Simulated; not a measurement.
Write a Python script for the program through its Python package that makes a relaxation of cell and ions of SiO2, space group P3_221. Use: PBE, PAW, the default cutoff (420 eV here), 6×6×4 k-points, fixed occupations.

```yaml
crystal:
  lattice:
    - [4.91636, 0.00000, 0.00000]
    - [-2.45818, 4.25769, 0.00000]
    - [0.00000, 0.00000, 5.40840]
  atoms:
    - { symbol: Si, position: [0.46973, 0.00000, 0.66667] }
    - { symbol: Si, position: [0.00000, 0.46973, 0.33333] }
    - { symbol: Si, position: [0.53027, 0.53027, 0.00000] }
    - { symbol: O, position: [0.41354, 0.26758, 0.78558] }
    - { symbol: O, position: [0.73242, 0.14596, 0.45225] }
    - { symbol: O, position: [0.85404, 0.58646, 0.11891] }
    - { symbol: O, position: [0.26758, 0.41354, 0.21442] }
    - { symbol: O, position: [0.14596, 0.73242, 0.54775] }
    - { symbol: O, position: [0.58646, 0.85404, 0.88109] }
```

The script, `vcrelax_sio2.py`:
```python
"""Cell relaxation of SiO2."""

from dataclasses import dataclass
import json
import logging
import sys

import dft as az
from ase import Atoms
from ase.io import write
import numpy as np

logging.basicConfig(stream=sys.stdout, format="%(name)s: %(message)s")
logger = logging.getLogger("run")
logger.setLevel(logging.INFO)


@dataclass(frozen=True)
class RunConfig:
    kmesh: tuple[int, ...] = (6, 6, 4)
    functional: str = "pbe"
    smearing: str = "fixed"
    fmax: float = 0.005


settings = RunConfig()

def edges_and_angles(cell):
    cell = np.asarray(cell)
    a, b, c = np.linalg.norm(cell, axis=1)
    cosines = cell[1] @ cell[2] / (b * c), cell[0] @ cell[2] / (a * c), cell[0] @ cell[1] / (a * b)
    return (a, b, c, *np.degrees(np.arccos(cosines)))

vectors = np.array([
    [4.91636, 0.0, 0.0],
    [-2.45818, 4.25769265, 0.0],
    [0.0, 0.0, 5.4084],
])
xtal = (
    az.Lattice.of(vectors)
    .atom("Si", [0.46973, 0.0, 2 / 3])
    .atom("Si", [0.0, 0.46973, 1 / 3])
    .atom("Si", [0.53027, 0.53027, 0.0])
    .atom("O", [0.41354, 0.26758, 0.78558])
    .atom("O", [0.73242, 0.14596, 0.45224667])
    .atom("O", [0.85404, 0.58646, 0.11891333])
    .atom("O", [0.26758, 0.41354, 0.21442])
    .atom("O", [0.14596, 0.73242, 0.54775333])
    .atom("O", [0.58646, 0.85404, 0.88108667])
)

# every cell quantity that the symmetry leaves free
base = (
    xtal.calculation()
    .kpoints(*settings.kmesh)
    .functional(settings.functional)
    .occupations(settings.smearing)
    .relax(force_tolerance=settings.fmax, cell=True)
)
out = base.run(events_out="sio2.ndjson")
with open("sio2.ndjson") as stream:
    events = [json.loads(line) for line in stream]
steps = [e["data"] for e in events if e["event"] == "relax_step"]
report = out.report
logger.info("step   energy (eV)     max comp. (eV/A)   P (GPa)  SCF")
for s in steps:
    logger.info(f"{s['step']:4d} {s['lagrangian_ev']:15.5f} {s['allowed_force_max_ev_ang']:12.4f} {s['pressure_gpa']:10.3f} {s['n_scf']:5d}")

first, last = steps[0], steps[-1]
symbols = [site.symbol for site in out.lattice.sites]
logger.info(f"energy gained {first['lagrangian_ev'] - last['lagrangian_ev']:.4f} eV in {len(steps) - 1} steps")
for label, vectors in (("before", first["cell_ang"]), ("after", out.lattice.cell_ang)):
    print(label, "a b c (A) {:.4f} {:.4f} {:.4f}  angles {:.2f} {:.2f} {:.2f}".format(*edges_and_angles(vectors)), f" V = {abs(np.linalg.det(vectors)):.3f} A^3")
print("final stress xx yy zz (GPa, compression positive):", np.round(np.diag(report["stress_gpa"]), 3) + 0.0)

logger.info("relaxed fractional positions")
for site in out.lattice.sites:
    print(f"  {site.symbol:2s}", " ".join(f"{v % 1:8.5f}" for v in np.round(site.position_frac, 5)))

logger.info("atom   start x y z (A)              end x y z (A)")
for symbol, a, b in zip(symbols, first["positions_ang"], last["positions_ang"]):
    print(f"{symbol:3s}", " ".join(f"{v:8.4f}" for v in a), "  ", " ".join(f"{v:8.4f}" for v in b))

relaxed = Atoms(symbols, positions=[site.position_ang for site in out.lattice.sites], cell=out.lattice.cell_ang, pbc=True)
write("relaxed.vasp", relaxed, format="vasp")

energy = report["free_energy_ev"]
logger.info("F of the SiO2 cell: {:.6f} eV = {:.6f} Ry = {:.6f} Ha".format(energy, energy / 13.605693, energy / 27.211386))
logger.info("Fermi level {:.4f} eV, {} k-points, {} symmetry operations".format(report["fermi_energy_ev"], report["n_kpoints"], report["n_symmetry_ops"]))
```

`python vcrelax_sio2.py` gives:
```text
DeckWarning: basis.ecutwfc = 420 eV, auto-derived from the records' recommended cutoffs: set by Si (normal level)
run: step   energy (eV)     max comp. (eV/A)   P (GPa)  SCF
run:    1     -5322.12544       0.3286      6.909     6
run:    2     -5322.17898       0.1773      3.452     5
run:    3     -5322.19338       0.0319      0.086     5
run:    4     -5322.19344       0.0323      0.218     6
run:    5     -5322.19212       0.0150     -0.012     6
run:    6     -5322.19219       0.0010      0.002     6
run:    7     -5322.22032       0.0007      0.418     6
run:    8     -5322.21817       0.0054      0.065     5
run:    9     -5322.21721       0.0039     -0.003     6
run:   10     -5322.22247       0.0039      0.030     5
run: energy gained 0.0970 eV in 9 steps
before a b c (A) 4.9164 4.9164 5.4084  angles 90.00 90.00 120.00  V = 113.211 A^3
after a b c (A) 5.0183 5.0183 5.5089  angles 90.00 90.00 120.00  V = 120.147 A^3
final stress xx yy zz (GPa, compression positive): [0.039 0.039 0.014]
run: relaxed fractional positions
  Si  0.47637  0.00000  0.66667
  Si  0.00000  0.47637  0.33333
  Si  0.52363  0.52363  0.00000
  O   0.41441  0.25613  0.79428
  O   0.74387  0.15828  0.46095
  O   0.84172  0.58559  0.12761
  O   0.25613  0.41441  0.20572
  O   0.15828  0.74387  0.53905
  O   0.58559  0.84172  0.87239
run: atom   start x y z (A)              end x y z (A)
Si    2.3094   0.0000   3.6056      2.3906   0.0000   3.6726
Si   -1.1547   2.0000   1.8028     -1.1953   2.0703   1.8363
Si    1.3035   2.2577   0.0000      1.3139   2.2757   0.0000
O     1.3754   1.1393   4.2487      1.4370   1.1131   4.3756
O     3.2420   0.6215   2.4459      3.3359   0.6879   2.5393
O     2.7571   2.4970   0.6431      2.7547   2.5450   0.7030
O     0.2990   1.7607   1.1597      0.2455   1.8010   1.1333
O    -1.0828   3.1184   2.9625     -1.0722   3.2329   2.9696
O     0.7839   3.6362   4.7653      0.8267   3.6581   4.8059
run: F of the SiO2 cell: -5322.222465 eV = -391.176140 Ry = -195.588070 Ha
run: Fermi level 2.0009 eV, 24 k-points, 6 symmetry operations
```
(Warnings from the package without file and line.)

File `relaxed.vasp` afterwards:
```text
Si O
 1.0000000000000000
     5.0183258094922341   -0.0000000000000000    0.0000000000000000
    -2.5091629047461170    4.3459976354873815   -0.0000000000000000
     0.0000000000000000    0.0000000000000000    5.5089187764791614
 Si  O
   3   6
Cartesian
  2.3905624942271002  0.0000000000000000  3.6726125176527740
 -1.1952812471135501  2.0702878493349588  1.8363062588263870
  1.3138816576325667  2.2757097861524223  0.0000000000000000
  1.4369624132029837  1.1131200319271177  4.3756154535164322
  3.3358543777805121  0.6878859381536163  2.5393091946900452
  2.7546719232548549  2.5449916654066462  0.7030029358636581
  0.2455090185087377  1.8010059700807339  1.1333033229627287
 -1.0722004915431331  3.2328776035602629  2.9696095817891153
  0.8266914730343952  3.6581116973337657  4.8059158406155040
```

Caveats:
- Absolute energies stand on the zero of these potentials, so only differences at equal settings mean something. A total without «per atom» is that of the whole cell that was run.
- The Fermi level of a run with fixed occupations marks the highest occupied state on its mesh, not mid-gap.
- The zero of the levels is a convention of the potentials, so an absolute Fermi energy is no work function.
- Energies along a relaxation are free energies. Rows at an unchanged volume are solved on a plane-wave basis chosen afresh for that cell, so the energy can jump there; the script counts such rows among its steps.
- The structure is a deposited one; some such entries were measured under pressure or heat, so a shift against it needn't be the functional's error alone.
- Hardware and time: 32 s on 1 thread of Intel(R) Xeon(R) 6975P-C (Granite Rapids), with other jobs on the host, peak memory 0.5 GiB.
